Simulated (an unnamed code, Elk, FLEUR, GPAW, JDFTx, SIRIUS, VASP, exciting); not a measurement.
## Sn: 8 runs at one level of theory

```
CELL_PARAMETERS angstrom
0.00000 3.23334 3.23334
3.23334 0.00000 3.23334
3.23334 3.23334 0.00000
ATOMIC_POSITIONS crystal
Sn 0.75000 0.75000 0.75000
Sn 0.50000 0.50000 0.50000
```

This isn't the form of Sn at room conditions, which is tetragonal (white tin).

Alike in all runs: task equation of state; functional PBEsol; k mesh 7 × 7 × 7; occupations fermi-dirac, width 0.05 eV; no spin polarisation; no spin-orbit coupling.

```json
{"program and potentials": "GPAW, PAW data sets generated for this functional", "plane-wave cutoff (eV)": "600", "notes": "-", "equilibrium volume (Å³/atom)": "34.79", "bulk modulus (GPa)": "41.9"}
{"program and potentials": "unnamed code, all-electron LAPW, scalar-relativistic", "plane-wave cutoff (eV)": "-", "notes": "-", "equilibrium volume (Å³/atom)": "34.99", "bulk modulus (GPa)": "41.3"}
{"program and potentials": "VASP, PBE PAW files Sn_d, 520 eV", "plane-wave cutoff (eV)": "520", "notes": "potentials made for PBE", "equilibrium volume (Å³/atom)": "34.98", "bulk modulus (GPa)": "41.2"}
{"program and potentials": "SIRIUS, PseudoDojo 0.4.1 PBEsol standard (scalar relativistic)", "plane-wave cutoff (eV)": "983", "notes": "-", "equilibrium volume (Å³/atom)": "35.08", "bulk modulus (GPa)": "41.2"}
{"program and potentials": "Elk, all-electron APW+lo, large basis", "plane-wave cutoff (eV)": "-", "notes": "-", "equilibrium volume (Å³/atom)": "34.99", "bulk modulus (GPa)": "41.2"}
{"program and potentials": "JDFTx, PseudoDojo-SR-PBEsol-0.4.1-standard with smoothed tails", "plane-wave cutoff (eV)": "980", "notes": "-", "equilibrium volume (Å³/atom)": "35.08", "bulk modulus (GPa)": "41.2"}
{"program and potentials": "exciting, all-electron LAPW+lo, shipped species files, valence relativity iora*", "plane-wave cutoff (eV)": "-", "notes": "-", "equilibrium volume (Å³/atom)": "34.94", "bulk modulus (GPa)": "42.0"}
{"program and potentials": "FLEUR, all-electron, FLAPW", "plane-wave cutoff (eV)": "-", "notes": "-", "equilibrium volume (Å³/atom)": "34.97", "bulk modulus (GPa)": "41.6"}
```

The equilibrium volume spans 34.79 (GPAW, PAW data sets generated for this functional) to 35.08 Å³/atom (SIRIUS, PseudoDojo 0.4.1 PBEsol standard (scalar relativistic)), with all-electron results at 34.94 to 34.99. The bulk modulus spans 41.2 (VASP, PBE PAW files Sn_d, 520 eV) to 42.0 GPa (exciting, all-electron LAPW+lo, shipped species files, valence relativity iora*), with all-electron results at 41.2 to 42.0. For a metal such a mesh isn't converged, which the comparison doesn't need.

Differences between rows come from potentials, basis sets and numerical settings, since the functional is the same but for its coding. Runs on potential files found faulty are left out.

Wall times with 2 atoms in the input: PBEsol equation of state in the unnamed code, 56 s on one thread. Each time covers all that its run computed. The hosts were shared, so the times are rough. The unnamed code was a development build.
